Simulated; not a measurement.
The system is B2W.

```
W B
1.0
     3.02000    0.00000    0.00000
    -1.51000    2.61540    0.00000
     0.00000    0.00000    3.05000
W B
1 2
Direct
  0.00000 0.00000 0.00000
  0.66667 0.33333 0.50000
  0.33333 0.66667 0.50000
```

Base run:

* Program: an electronic-structure code
* Functional: LDA
* Potentials or basis: built-in PAW
* Cutoff: 420 eV
* Density cutoff: 1680 eV
* k mesh: 7 × 7 × 7
* Occupations: fermi-dirac, width 0.05 eV
* Spin: spin-orbit coupling, no magnetisation

Its results: band gap on the k mesh none (metal or under the smearing width); pressure 21.4 GPa.

**Question.** The run is repeated on the same cell with these changes: functional from LDA to r2SCAN; cutoff from 420 eV to 500 eV; density cutoff from 1680 eV to 2000 eV. What comes out?

**Answer.** Band gap on the k mesh none (metal or under the smearing width); pressure 31.7 GPa.

Caveats: the PAW data sets come from PBE, with cores solved anew for the run's functional, which leaves a small shift of forces and pressure; so large a pressure means that the cell lies far from this level's equilibrium, or that cutoff or potentials fall short (some runs); the pressure on the cell as given is tens of GPa (some runs).

Not every run made on this cell is shown here.

Wall-clock times with 3 atoms in the input: LDA band structure with spin-orbit coupling, 11 s; r2SCAN band structure with spin-orbit coupling, 22 s. They ran on one thread of Intel Xeon at 2.3 GHz. This isn't a like-for-like benchmark. The hosts were shared, so the times are rough. The program was a development build.
